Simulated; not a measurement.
**PaCl5 (C2/c): equation of state and elastic constants**

An exercise on one series of results from a longer session: the logs are not shown, and one member is left open.

Computed with an electronic-structure code (DFT r²SCAN, scalar-relativistic, plane waves, PAW, unless a step's input says otherwise).

## The system as given

Symmetry: C2/c, No. 15, monoclinic system. Conventional cell: a = 8.265 Å, b = 11.764 Å, c = 8.457 Å, α = 90.00°, β = 106.10°, γ = 90.00°. Pa (site symmetry 2) is surrounded by 7 Cl at 2.48 to 2.79 Å. Around Cl (site symmetry 2) lie 1 Pa at 2.50 Å. Cl (site symmetry 1) has 1 Pa at 2.48 Å as nearest neighbours. Around Cl (site symmetry 1) lie 2 Pa at 2.74 to 2.79 Å.

Coordinates:

```xyz
12
Lattice="4.1326 -5.8821 -0.0111 4.1326 5.8821 -0.0111 -2.3237 0.0000 8.1315" Properties=species:S:1:pos:R:3 pbc="T T T"
Pa    3.5517   -5.0601    2.0218
Pa    2.3898    5.0601    6.0875
Cl    3.5517   -2.5552    2.0218
Cl    2.3898    2.5552    6.0875
Cl    1.8041    0.7283    2.7200
Cl    5.2993    0.7283    1.3236
Cl    4.1374   -0.7283    5.3893
Cl    0.6422   -0.7283    6.7858
Cl    2.8161   -4.4015    4.5782
Cl    1.9635   -4.4015    7.5969
Cl    3.1254    4.4015    3.5311
Cl    3.9780    4.4015    0.5124
```

An earlier run at r²SCAN left this cell at 32.919 Å³/atom and -0.07 GPa (4×4×4 mesh).

Volume factors to run: 0.980, 1.020, 0.960, 1.040, 1.070.

Set-up of the first run:

The input, input.yaml:

```yaml
crystal:
  lattice:
    - [4.1048778042, -5.842642968, -0.0110051144]
    - [4.1048778042, 5.842642968, -0.0110051144]
    - [-2.3081360725, 0.0, 8.0768978964]
  atoms:
    - { symbol: Pa, position: [0.9301238683, 0.0698761317, 0.25] }
    - { symbol: Pa, position: [0.0698761317, 0.9301238683, 0.75] }
    - { symbol: Cl, position: [0.7171980328, 0.2828019672, 0.25] }
    - { symbol: Cl, position: [0.2828019672, 0.7171980328, 0.75] }
    - { symbol: Cl, position: [0.2506467144, 0.3744671142, 0.3353570763] }
    - { symbol: Cl, position: [0.6255328858, 0.7493532856, 0.1646429237] }
    - { symbol: Cl, position: [0.7493532856, 0.6255328858, 0.6646429237] }
    - { symbol: Cl, position: [0.3744671142, 0.2506467144, 0.8353570763] }
    - { symbol: Cl, position: [0.8735327829, 0.1252488657, 0.5643807544] }
    - { symbol: Cl, position: [0.8747511343, 0.1264672171, 0.9356192456] }
    - { symbol: Cl, position: [0.1264672171, 0.8747511343, 0.4356192456] }
    - { symbol: Cl, position: [0.1252488657, 0.8735327829, 0.0643807544] }
basis:
  ecutwfc: 500
  ecutrho_ratio: 4
kpoints:
  mp_grid: { grid: [4, 4, 4] }
hamiltonian:
  xc: r2scan
scf:
  occupations: { method: gaussian, width: 0.05 }
output:
  forces: true
  stress: true
  eigenvalues: true
relax:
  f_tol: 0.01
  max_steps: 40
  cell: { stress_tol: 0.1, fix: [volume] }
```

Among the steps run: At 0.980 of the relaxed volume; Scaling the volume by 1.020; Volume × 0.960; Volume × 1.040; At 1.070 of the relaxed volume.

One of the session's tables, all rows but one given; the rest of the session is left out.

It belongs to the step «Energy and pressure against volume». 

```
volume (Å³/atom)  energy (meV/atom)  pressure (GPa)  gap (eV)
          31.602               0.55            0.20      2.68
          32.260               0.03            0.06      2.69
          32.919               0.00           -0.07      2.69
          33.577                  ?               ?         ?
          34.236               0.96           -0.18      2.70
          35.223               2.24           -0.23      2.71
```

Estimate the missing values for volume (Å³/atom) = 33.577.

Worked estimate for «energy (meV/atom)». A straight line through the neighbours (32.919, 0.00) and (34.236, 0.96) gives 0.00 + (0.96 − 0.00) × (33.577 − 32.919) / (34.236 − 32.919) = 0.48; a parabola fitted to 4 rows on both sides gives 0.36.

The run gave: energy (meV/atom): 0.34; pressure (GPa): -0.12; gap (eV): 2.70. In «energy (meV/atom)» the line misses by +0.14 and the parabola by +0.02.

Wall-clock times with 12 atoms in the input, where recorded: r2SCAN single point, 36 s; r2SCAN fixed-volume relaxation (5 runs), 50 to 64 s each; r2SCAN elastic-constant run, 12 min. They ran on 8 threads (processor not recorded). Each time covers all that its run computed. The program was a development build.
